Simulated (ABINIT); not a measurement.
# CaF2 (Fluorite) (Fm-3m) in ABINIT: notebook

The runs below take CaF2 (Fluorite) through equation of state, band structure, with PBE, AM05, LDA-PZ, PW91.

All numbers are computed with ABINIT 10.8.3 (patched build); they aren't measurements. Logs are shortened: lines on timing, memory, paths and dates and some standing lists are left out, and cuts for length are marked. The log counts tension as positive stress, the text compression.

### Step 1. Starting point

It takes space group Fm-3m (No. 225, cubic). The conventional cell has a = 5.462 Å, b = 5.462 Å, c = 5.462 Å, α = 90.00°, β = 90.00°, γ = 90.00°. Ca (site symmetry m-3m) has 8 F at 2.37 Å as nearest neighbours. Around F (site symmetry -43m) lie 4 Ca at 2.37 Å.

### Step 2. Equation of state, PBE

run.abi

```
# Datasets: one volume each
ndtset 7
getwfk -1
scalecart1 3*0.9795861087
scalecart2 3*0.9864848297
scalecart3 3*0.9932883884
scalecart4 3*1.0000000000
scalecart5 3*1.0066227096
scalecart6 3*1.0131594038
scalecart7 3*1.0196128224

# Pseudopotentials
pp_dirpath "./"
pseudos "Ca.GGA_PBE-JTH.xml, F.GGA_PBE-JTH.xml"

# Structure
acell 3.8622172388 3.8622172388 3.8622172388 Angstrom
rprim
     0.0000000000     0.7071067812     0.7071067812
     0.7071067812     0.0000000000     0.7071067812
     0.7071067812     0.7071067812     0.0000000000
ntypat 2
znucl 20 9
natom 3
typat 1 2 2
xred
     0.0000000000     0.0000000000     0.0000000000
     0.7500000000     0.7500000000     0.7500000000
     0.2500000000     0.2500000000     0.2500000000

# Plane-wave basis
ecut 18.0
pawecutdg 36.0

# k points
kptopt 1
ngkpt 8 8 8
nshiftk 1
shiftk 0.0 0.0 0.0

# Exchange and correlation
ixc 11

# Bands and occupations
nband 16
occopt 3
tsmear 0.05 eV

# SCF cycle
nstep 100
tolvrs 1.0e-9

# Output
iomode 3
prtwf 1
prtden 0
prteig 0
prtebands 0
enunit 2
```

Potentials or basis: JTH PAW PBE v2.0.

The run is started by

```bash
$ abinit run.abi > log 2>&1
```

run.abo:

```text
.Version 10.8.3 of ABINIT
 DATASET    1 : space group Fm -3 m (#225); Bravais cF (face-center cubic)
================================================================================
 Values of the parameters that define the memory need for DATASET  1.
     intxc =       0    ionmov =       0      iscf =      17    lmnmax =      18
     lnmax =       6     mgfft =      30  mpssoang =       3    mqgrid =    3001
     natom =       3  nloc_mem =       2    nspden =       1   nspinor =       1
    nsppol =       1      nsym =      48    n1xccc =       1    ntypat =       2
    occopt =       3   xclevel =       2
       mpw =         955          nfft =       27000          nkpt =          29
 PAW method is used; the additional fine FFT grid is defined by:
   mgfftf=        40    nfftf =     64000
================================================================================
================================================================================
[... 71 lines left out ...]
 DATASET    7 : space group Fm -3 m (#225); Bravais cF (face-center cubic)
================================================================================
 Values of the parameters that define the memory need for DATASET  7.
     intxc =       0    ionmov =       0      iscf =      17    lmnmax =      18
     lnmax =       6     mgfft =      30  mpssoang =       3    mqgrid =    3001
     natom =       3  nloc_mem =       2    nspden =       1   nspinor =       1
    nsppol =       1      nsym =      48    n1xccc =       1    ntypat =       2
    occopt =       3   xclevel =       2
       mpw =        1072          nfft =       27000          nkpt =          29
 PAW method is used; the additional fine FFT grid is defined by:
   mgfftf=        45    nfftf =     91125
================================================================================
================================================================================

--------------------------------------------------------------------------------
------------- Echo of variables that govern the present computation ------------
--------------------------------------------------------------------------------
 -outvars: echo values of preprocessed input variables --------
            acell      7.2985328201E+00  7.2985328201E+00  7.2985328201E+00 Bohr
              amu      4.00780000E+01  1.89984032E+01
             ecut      1.80000000E+01 Hartree
           enunit           2
           getwfk          -1
              ixc          11
           jdtset        1    2    3    4    5    6    7
         kptrlatt        8    0    0      0    8    0      0    0    8
          kptrlen1     5.71963309E+01
          kptrlen2     5.75991352E+01
          kptrlen3     5.79963832E+01
          kptrlen4     5.83882626E+01
          kptrlen5     5.87749511E+01
          kptrlen6     5.91566173E+01
          kptrlen7     5.95334212E+01
            natom           3
            nband          16
           ndtset           7
            ngfft          30      30      30
[... 91 lines left out ...]

 chkinp: Checking input parameters for consistency, jdtset=   1.

 chkinp: Checking input parameters for consistency, jdtset=   2.
[... 40 lines left out ...]
 getcut: wavevector=  0.0000  0.0000  0.0000  ngfft=  40  40  40
         ecut(hartree)=     36.000   => boxcut(ratio)=   2.07141

--- Pseudopotential description ------------------------------------------------
- pspini: atom type   1  psp file is ./Ca.GGA_PBE-JTH.xml
 Pseudopotential format is: paw10
 basis_size (lnmax)=  6 (lmn_size= 18), orbitals=   0   0   1   1   2   2
 Spheres core radius: rc_sph= 1.91415326
 Shapefunction is SIN type: shapef(r)=[sin(pi*r/rshp)/(pi*r/rshp)]**2
 Radius for shape functions =  1.70813664
 Compensation charge density is not taken into account in XC energy/potential

- pspini: atom type   2  psp file is ./F.GGA_PBE-JTH.xml
 Pseudopotential format is: paw10
 basis_size (lnmax)=  4 (lmn_size=  8), orbitals=   0   0   1   1
 Spheres core radius: rc_sph= 1.40288605
 Shapefunction is SIN type: shapef(r)=[sin(pi*r/rshp)/(pi*r/rshp)]**2
 Radius for shape functions =  1.20455331
 Compensation charge density is not taken into account in XC energy/potential

   6.63721049E+02                                ecore*ucvol(ha*bohr**3)
--------------------------------------------------------------------------------

[... 1353 lines left out ...]
-Cartesian components of stress tensor (GPa)         [Pressure= -6.0577E+00 GPa]
- sigma(1 1)=  6.05774540E+00  sigma(3 2)=  0.00000000E+00
- sigma(2 2)=  6.05774540E+00  sigma(3 1)=  0.00000000E+00
- sigma(3 3)=  6.05774540E+00  sigma(2 1)=  0.00000000E+00

== END DATASET(S) ==============================================================
================================================================================

 -outvars: echo values of variables after computation  --------
            acell      7.2985328201E+00  7.2985328201E+00  7.2985328201E+00 Bohr
           etotal1    -8.6085117506E+01
           etotal2    -8.6086377612E+01
           etotal3    -8.6087376996E+01
           etotal4    -8.6087916165E+01
           etotal5    -8.6088215964E+01
           etotal6    -8.6088133067E+01
           etotal7    -8.6087737312E+01
            fcart1    -2.7740527905E-31  3.0514580695E-30 -5.8255108600E-30
                      -2.7740527905E-31 -3.6062686276E-30  7.4899425343E-30
                       5.5481055810E-31  5.5481055810E-31 -1.6644316743E-30
            fcart2    -1.7216582408E-31  1.0329949445E-31  3.4433164816E-32
                       6.5423013150E-31 -1.0329949445E-31 -3.7876481298E-31
                      -4.8206430742E-31 -2.1895288505E-47  3.4433164816E-31
            fcart3     6.8394627635E-32  5.3447757486E-49 -6.8394627635E-32
                       2.7357851054E-31  2.1379102995E-48 -2.7357851054E-31
                      -3.4197313818E-31 -2.6723878743E-48  3.4197313818E-31
            fcart4    -1.3587117892E-31 -3.3967794730E-32  2.0380676838E-31
[... 52 lines left out ...]
           xangst3     0.0000000000E+00  0.0000000000E+00  0.0000000000E+00
                       4.0690058831E+00  4.0690058831E+00  4.0690058831E+00
                       1.3563352944E+00  1.3563352944E+00  1.3563352944E+00
           xangst4     0.0000000000E+00  0.0000000000E+00  0.0000000000E+00
                       4.0965000000E+00  4.0965000000E+00  4.0965000000E+00
                       1.3655000000E+00  1.3655000000E+00  1.3655000000E+00
           xangst5     0.0000000000E+00  0.0000000000E+00  0.0000000000E+00
                       4.1236299299E+00  4.1236299299E+00  4.1236299299E+00
                       1.3745433100E+00  1.3745433100E+00  1.3745433100E+00
           xangst6     0.0000000000E+00  0.0000000000E+00  0.0000000000E+00
                       4.1504074977E+00  4.1504074977E+00  4.1504074977E+00
                       1.3834691659E+00  1.3834691659E+00  1.3834691659E+00
           xangst7     0.0000000000E+00  0.0000000000E+00  0.0000000000E+00
                       4.1768439270E+00  4.1768439270E+00  4.1768439270E+00
                       1.3922813090E+00  1.3922813090E+00  1.3922813090E+00
             xred      0.0000000000E+00  0.0000000000E+00  0.0000000000E+00
                       7.5000000000E-01  7.5000000000E-01  7.5000000000E-01
                       2.5000000000E-01  2.5000000000E-01  2.5000000000E-01
 Calculation completed.
```

Run time: 2 min. Hardware: 1 thread of Arm Neoverse V1, shared host; peak memory 0.14 GiB.

What came out:

```
Equilibrium volume : 13.93 Å³/atom (rough: see the caveat)
Bulk modulus       : 91 GPa (rough)
```

Energy against volume, from the lowest point:
```csv
volume (Å³/atom),energy (meV/atom)
12.764,28.10
13.036,16.67
13.308,7.61
13.579,2.72
13.851,0.00
14.122,0.75
14.394,4.34
```

Caveat: the cutoff is too short for stress, so the log's stress isn't used; pressures at fixed basis lie under the slope of the energies; the fit is doubtful: noisy points or a state that changes with volume.

### Step 3. Band structure, AM05

run.abi

```
ndtset 2

pp_dirpath "./"
pseudos "Ca.GGA_PBE-JTH.xml, F.GGA_PBE-JTH.xml"

acell 3.8622172388 3.8622172388 3.8622172388 Angstrom
rprim
     0.0000000000     0.7071067812     0.7071067812
     0.7071067812     0.0000000000     0.7071067812
     0.7071067812     0.7071067812     0.0000000000
ntypat 2
znucl 20 9
natom 3
typat 1 2 2
xred
     0.0000000000     0.0000000000     0.0000000000
     0.7500000000     0.7500000000     0.7500000000
     0.2500000000     0.2500000000     0.2500000000

ecut 23.0
pawecutdg 45.0

ixc -120135

occopt 3
tsmear 0.00183747

nstep 100

iomode 3
prtwf 0
prteig 0
prtebands 0
enunit 1
prtden1 1

kptopt1 1
ngkpt1 8 8 8
nshiftk1 1
shiftk1 0.0 0.0 0.0
nband1 16
tolvrs1 1.0e-9

iscf2 -2
getden2 1
nband2 20
nbdbuf2 2
tolwfr2 1.0e-12
kptopt2 -9
ndivsm2 5
prteig2 1
prtvol2 -3
kptbounds2
     0.0000000000     0.0000000000     0.0000000000
     0.5000000000     0.0000000000     0.5000000000
     0.5000000000     0.2500000000     0.7500000000
     0.3750000000     0.3750000000     0.7500000000
     0.0000000000     0.0000000000     0.0000000000
     0.5000000000     0.5000000000     0.5000000000
     0.6250000000     0.2500000000     0.6250000000
     0.5000000000     0.2500000000     0.7500000000
     0.5000000000     0.5000000000     0.5000000000
     0.3750000000     0.3750000000     0.7500000000
```

Potentials or basis: JTH PAW PBE v2.0.

The run is started by

```bash
$ abinit run.abi > log 2>&1
```

Run time: 66 s. Hardware: 1 thread of Arm Neoverse V1, shared host; peak memory 0.14 GiB.

The run converged. Its results:

```
Free energy                                           : -2334.2695 eV
Pressure                                              : -0.7 GPa
Band gap on the k mesh                                : 7.34 eV, indirect (least direct gap 7.60 eV)
Band gap along the path                               : 7.34 eV, indirect (least direct gap 7.60 eV)
Valence electrons inside the program's atomic spheres : Ca 7.40; F 5.70
```

Levels at the corners of the path, in eV from the valence-band top:
```tsv
point	band 9	band 10	band 11	band 12	band 13	band 14	band 15	band 16
Γ	-2.13	-0.26	-0.26	-0.26	7.34	9.14	9.14	11.20
X	-1.66	-0.37	-0.37	0.00	8.13	9.48	10.06	10.83
W	-1.05	-1.05	-0.28	-0.09	8.46	9.73	9.90	9.90
K	-1.51	-0.65	-0.44	-0.10	8.39	9.67	9.79	10.30
Γ	-2.13	-0.26	-0.26	-0.26	7.34	9.14	9.14	11.20
L	-1.29	-1.24	-0.84	-0.84	9.36	9.36	9.72	10.81
U	-1.51	-0.65	-0.44	-0.10	8.39	9.67	9.79	10.30
W	-1.05	-1.05	-0.28	-0.09	8.46	9.73	9.90	9.90
L	-1.29	-1.24	-0.84	-0.84	9.36	9.36	9.72	10.81
K	-1.51	-0.65	-0.44	-0.10	8.39	9.67	9.79	10.30
```

Caveat: the PAW data sets were made with another functional, which shifts forces and pressure a little. A hybrid or GW would open this gap; AM05 tends to underestimate it.

### Step 4. Band structure, LDA-PZ

Changes to run.abi since step 3:

```diff
@@ -1,11 +1,14 @@
+# Datasets: ground state, then fixed potential
 ndtset 2
 
+# Pseudopotentials
 pp_dirpath "./"
-pseudos "Ca.GGA_PBE-JTH.xml, F.GGA_PBE-JTH.xml"
+pseudos "Ca.LDA_PW-JTH.xml, F.LDA_PW-JTH.xml"
 
-acell 3.8622172388 3.8622172388 3.8622172388 Angstrom
+# Structure
+acell 3*1.0
 rprim
-     0.0000000000     0.7071067812     0.7071067812
-     0.7071067812     0.0000000000     0.7071067812
-     0.7071067812     0.7071067812     0.0000000000
+     0.0000000000     5.1608420464     5.1608420464
+     5.1608420464     0.0000000000     5.1608420464
+     5.1608420464     5.1608420464     0.0000000000
 ntypat 2
@@ -19,12 +22,17 @@
 
-ecut 23.0
+# Plane-wave basis
+ecut 625.861884 eV
 pawecutdg 45.0
 
-ixc -120135
+# Exchange and correlation
+ixc 2
 
+# Bands and occupations
 occopt 3
-tsmear 0.00183747
+tsmear 0.05 eV
 
+# SCF cycle
 nstep 100
 
+# Output
 iomode 3
@@ -33,5 +41,5 @@
 prtebands 0
-enunit 1
 prtden1 1
 
+# Dataset 1
 kptopt1 1
@@ -43,2 +51,3 @@
 
+# Dataset 2: bands along G-X-W-K-G-L-U-W-L-K
 iscf2 -2
@@ -51,3 +60,2 @@
 prteig2 1
-prtvol2 -3
 kptbounds2
```

Potentials or basis: JTH PAW LDA v2.0.

The run is started by

```bash
$ abinit run.abi > log 2>&1
```

It took 61 s on 1 thread of Arm Neoverse V1, shared host; peak memory 0.12 GiB.

It converged, with:

```
Free energy                                           : -2342.8323 eV
Pressure                                              : -6.6 GPa
Band gap on the k mesh                                : 6.90 eV, indirect (least direct gap 7.16 eV)
Band gap along the path                               : 6.90 eV, indirect (least direct gap 7.16 eV)
Valence electrons inside the program's atomic spheres : Ca 7.39; F 5.68
```

Levels at the corners of the path, in eV from the valence-band top:
```csv
point,band 8,band 9,band 10,band 11,band 12,band 13,band 14,band 15,band 16,band 17
Γ,-2.17,-2.17,-0.26,-0.26,-0.26,6.90,9.05,9.05,11.21,11.21
X,-1.68,-1.68,-0.37,-0.37,0.00,7.88,9.43,10.03,10.84,10.84
W,-2.19,-1.07,-1.07,-0.29,-0.09,8.21,9.66,9.85,9.85,10.86
K,-1.78,-1.54,-0.66,-0.45,-0.10,8.14,9.62,9.73,10.27,10.85
Γ,-2.17,-2.17,-0.26,-0.26,-0.26,6.90,9.05,9.05,11.21,11.21
L,-1.56,-1.33,-1.28,-0.85,-0.85,9.27,9.27,9.66,10.30,10.93
U,-1.78,-1.54,-0.66,-0.45,-0.10,8.14,9.62,9.73,10.27,10.85
W,-2.19,-1.07,-1.07,-0.29,-0.09,8.21,9.66,9.85,9.85,10.86
L,-1.56,-1.33,-1.28,-0.85,-0.85,9.27,9.27,9.66,10.30,10.93
K,-1.78,-1.54,-0.66,-0.45,-0.10,8.14,9.62,9.73,10.27,10.85
```

### Step 5. Band structure, PW91

run.abi

```
ndtset 2

pp_dirpath "./"
pseudos "Ca.GGA_PBE-JTH.xml, F.GGA_PBE-JTH.xml"

acell 7.2985328152 7.2985328152 7.2985328152
rprim
     0.0000000000     0.7071067812     0.7071067812
     0.7071067812     0.0000000000     0.7071067812
     0.7071067812     0.7071067812     0.0000000000
ntypat 2
znucl 20 9
natom 3
typat 1 2 2
xred
     0.0000000000     0.0000000000     0.0000000000
     0.7500000000     0.7500000000     0.7500000000
     0.2500000000     0.2500000000     0.2500000000

ecut 23.0
pawecutdg 45.0

ixc -109134

occopt 3
tsmear 0.05 eV

nstep 100

iomode 3
prtwf 0
prteig 0
prtebands 0
enunit 1
prtden1 1

kptopt1 1
ngkpt1 8 8 8
nshiftk1 1
shiftk1 0.0 0.0 0.0
nband1 16
tolvrs1 1.0e-9

iscf2 -2
getden2 1
nband2 20
nbdbuf2 2
tolwfr2 1.0e-12
kptopt2 -9
ndivsm2 8
prteig2 1
kptbounds2
     0.0000000000     0.0000000000     0.0000000000
     0.5000000000     0.0000000000     0.5000000000
     0.5000000000     0.2500000000     0.7500000000
     0.3750000000     0.3750000000     0.7500000000
     0.0000000000     0.0000000000     0.0000000000
     0.5000000000     0.5000000000     0.5000000000
     0.6250000000     0.2500000000     0.6250000000
     0.5000000000     0.2500000000     0.7500000000
     0.5000000000     0.5000000000     0.5000000000
     0.3750000000     0.3750000000     0.7500000000
```

Potentials or basis: JTH PAW PBE v2.0.

The run is started by

```bash
$ abinit run.abi > log 2>&1
```

Wall time 95 s (1 thread of Arm Neoverse V1, shared host); peak memory 0.17 GiB.

Results (log left out):

* Free energy: -2345.9945 eV
* Pressure: 1.3 GPa
* Band gap on the k mesh: 7.33 eV, indirect (least direct gap 7.59 eV)
* Band gap along the path: 7.33 eV, indirect (least direct gap 7.59 eV)
* Valence electrons inside the program's atomic spheres: Ca 7.41; F 5.72

Levels at the corners of the path, in eV from the valence-band top:
| point | band 8 | band 9 | band 10 | band 11 | band 12 | band 13 | band 14 | band 15 | band 16 | band 17 |
| --- | --- | --- | --- | --- | --- | --- | --- | --- | --- | --- |
| Γ | -2.10 | -2.10 | -0.25 | -0.25 | -0.25 | 7.33 | 9.18 | 9.18 | 11.22 | 11.22 |
| X | -1.64 | -1.64 | -0.36 | -0.36 | 0.00 | 8.15 | 9.52 | 10.09 | 10.86 | 10.86 |
| W | -2.12 | -1.04 | -1.04 | -0.28 | -0.09 | 8.47 | 9.76 | 9.94 | 9.94 | 10.88 |
| K | -1.72 | -1.50 | -0.64 | -0.44 | -0.10 | 8.41 | 9.71 | 9.82 | 10.34 | 10.87 |
| Γ | -2.10 | -2.10 | -0.25 | -0.25 | -0.25 | 7.33 | 9.18 | 9.18 | 11.22 | 11.22 |
| L | -1.50 | -1.28 | -1.23 | -0.83 | -0.83 | 9.40 | 9.40 | 9.75 | 10.79 | 10.95 |
| U | -1.72 | -1.50 | -0.64 | -0.44 | -0.10 | 8.41 | 9.71 | 9.82 | 10.34 | 10.87 |
| W | -2.12 | -1.04 | -1.04 | -0.28 | -0.09 | 8.47 | 9.76 | 9.94 | 9.94 | 10.88 |
| L | -1.50 | -1.28 | -1.23 | -0.83 | -0.83 | 9.40 | 9.40 | 9.75 | 10.79 | 10.95 |
| K | -1.72 | -1.50 | -0.64 | -0.44 | -0.10 | 8.41 | 9.71 | 9.82 | 10.34 | 10.87 |

Caveat: the PAW data sets were made with another functional, which shifts forces and pressure a little.

### Step 6. Band structure, PBE

Changes to run.abi since step 5:

```diff
@@ -5,7 +5,7 @@
 
-acell 7.2985328152 7.2985328152 7.2985328152
+acell 3*1.0 Angstrom
 rprim
-     0.0000000000     0.7071067812     0.7071067812
-     0.7071067812     0.0000000000     0.7071067812
-     0.7071067812     0.7071067812     0.0000000000
+     0.0000000000     2.7310000000     2.7310000000
+     2.7310000000     0.0000000000     2.7310000000
+     2.7310000000     2.7310000000     0.0000000000
 ntypat 2
@@ -22,3 +22,3 @@
 
-ixc -109134
+ixc 11
 
@@ -35,2 +35,5 @@
 prtden1 1
+prtvha1 1
+prtvclmb1 1
+prtpot1 1
```

Potentials or basis: JTH PAW PBE v2.0.

The run is started by

```bash
$ abinit run.abi > log 2>&1
```

Wall time 89 s (1 thread of Arm Neoverse V1, shared host); peak memory 0.17 GiB.

It converged, with:

- Free energy: -2342.6594 eV
- Pressure: 2.0 GPa
- Band gap on the k mesh: 7.29 eV, indirect (least direct gap 7.54 eV)
- Band gap along the path: 7.29 eV, indirect (least direct gap 7.54 eV)
- Valence electrons inside the program's atomic spheres: Ca 7.41; F 5.71

Levels at the corners of the path, in eV from the valence-band top:
| point | band 9 | band 10 | band 11 | band 12 | band 13 | band 14 | band 15 | band 16 |
| --- | --- | --- | --- | --- | --- | --- | --- | --- |
| Γ | -2.10 | -0.26 | -0.26 | -0.26 | 7.29 | 9.17 | 9.17 | 11.23 |
| X | -1.65 | -0.36 | -0.36 | 0.00 | 8.13 | 9.52 | 10.08 | 10.87 |
| W | -1.04 | -1.04 | -0.28 | -0.09 | 8.45 | 9.75 | 9.93 | 9.93 |
| K | -1.50 | -0.64 | -0.44 | -0.10 | 8.38 | 9.71 | 9.81 | 10.34 |
| Γ | -2.10 | -0.26 | -0.26 | -0.26 | 7.29 | 9.17 | 9.17 | 11.23 |
| L | -1.29 | -1.24 | -0.84 | -0.84 | 9.39 | 9.39 | 9.75 | 10.74 |
| U | -1.50 | -0.64 | -0.44 | -0.10 | 8.38 | 9.71 | 9.81 | 10.34 |
| W | -1.04 | -1.04 | -0.28 | -0.09 | 8.45 | 9.75 | 9.93 | 9.93 |
| L | -1.29 | -1.24 | -0.84 | -0.84 | 9.39 | 9.39 | 9.75 | 10.74 |
| K | -1.50 | -0.64 | -0.44 | -0.10 | 8.38 | 9.71 | 9.81 | 10.34 |

### Step 7. Overview

| task | level | potentials or basis | cutoff (eV) | fine-grid cutoff | gap on the mesh (eV) | pressure (GPa) |
| --- | --- | --- | --- | --- | --- | --- |
| equation of state | PBE | JTH PAW PBE v2.0 | 490 | 979.61 eV | - | - |
| band structure | AM05 | JTH PAW PBE v2.0 | 626 | 1224.51 eV | 7.34 | -0.7 |
| band structure | LDA-PZ | JTH PAW LDA v2.0 | 626 | 1224.51 eV | 6.90 | -6.6 |
| band structure | PW91 | JTH PAW PBE v2.0 | 626 | 1224.51 eV | 7.33 | 1.3 |
| band structure | PBE | JTH PAW PBE v2.0 | 626 | 1224.51 eV | 7.29 | 2.0 |

Alike in all rows: no spin polarisation; cell as given; k mesh 8 × 8 × 8; smearing fermi-dirac 0.05 eV.

Caveats: the PAW data sets were made with another functional, which shifts forces and pressure a little (some runs); pressures at fixed basis lie under the slope of the energies (some runs); the fit is doubtful: noisy points or a state that changes with volume (some runs).

Absolute energies hang on the potentials; compare differences alone.
